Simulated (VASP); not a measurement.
A calculation with VASP 6.6.1 of ZrTiN2 (ASE script, structure typed inline):

The input run.py:

```python
from ase import Atoms
from ase.calculators.vasp import Vasp
from ase.dft.bandgap import bandgap

atoms = Atoms(
    ['Zr', 'Ti', 'N', 'N'],
    cell=[[3.158743, 0.0, 0.0], [0.0, 3.158743, 0.0], [0.0, 0.0, 4.459663]],
    scaled_positions=[[0.0, 0.0, 0.0], [0.5, 0.5, 0.5], [0.5, 0.5, 0.0], [0.0, 0.0, 0.5]],
    pbc=True,
)
calc = Vasp(
    directory='calc',
    xc='pbe',
    pp='PBE',
    setups='gw',
    prec='Accurate',
    encut=550,
    ediff=1e-06,
    ismear=0,
    sigma=0.1,
    lreal=False,
    lasph=True,
    nelm=100,
    algo='Fast',
    isif=2,
    lwave=False,
    lcharg=False,
    kpts=[8, 8, 6],
    gamma=True,
    nbands=25,
)
atoms.calc = calc

print('energy (eV):', atoms.get_potential_energy())
print('free energy (eV):', atoms.get_potential_energy(force_consistent=True))
print('forces (eV/A):')
print(atoms.get_forces())
print('stress (eV/A^3, Voigt):', atoms.get_stress())
print('Fermi level (eV):', calc.get_fermi_level())
gap, top, bottom = bandgap(calc)
print('band gap (eV):', gap, 'from (spin, k, band)', top, 'to', bottom)
```

Potentials or basis: VASP PAW PBE potentials, release 64 (Zr_sv_GW, Ti_sv_GW, N_GW).

Command:

```bash
$ python run.py
```

The cell comes from a database or a generator and needn't be the stable form of this composition.

Write the same calculation in another form: native input, structure from a POSCAR.

As run:

INCAR

```
PREC = Accurate ; ENCUT = 550
EDIFF = 1E-7 ; ISMEAR = 0
SIGMA = 0.1 ; LREAL = False
LASPH = True ; NELM = 60
ALGO = Normal ; ISIF = 2
LWAVE = False ; LCHARG = True
GGA = PE ; LELF = True
LVHAR = True
```

KPOINTS

```
regular mesh
0
Gamma
  8 8 6
```

Contents of POSCAR:

```
ZrTiN2
1.0
    3.1587430000      0.0000000000      0.0000000000
    0.0000000000      3.1587430000      0.0000000000
    0.0000000000      0.0000000000      4.4596630000
Zr Ti N
1 1 2
Direct
    0.0000000000      0.0000000000      0.0000000000
    0.5000000000      0.5000000000      0.5000000000
    0.5000000000      0.5000000000      0.0000000000
    0.0000000000      0.0000000000      0.5000000000
```

Potentials or basis: VASP PAW PBE potentials, release 64 (Zr_sv_GW, Ti_sv_GW, N_GW).

Launch:

```bash
$ cat potpaw_PBE.64/Zr_sv_GW/POTCAR potpaw_PBE.64/Ti_sv_GW/POTCAR potpaw_PBE.64/N_GW/POTCAR > POTCAR
$ mpirun -np 1 vasp_std > vasp.out
```

Both were run:

|  | ASE script, structure typed inline | native input, structure from a POSCAR |
| --- | --- | --- |
| Pressure | -3.6 GPa | -3.6 GPa |
| Band gap on the k mesh | none (metal or under the smearing width) | none (metal or under the smearing width) |

Keys that steer only the numerical path or the files written may differ.

Run times: of two timed runs behind this (PBE single point; inputs of 4 atoms), the shorter needed 49 s of wall time and the longer 77 s, on one MPI rank of Intel Xeon 6975P-C (Granite Rapids). The hosts were shared with other jobs, which can slow a run.
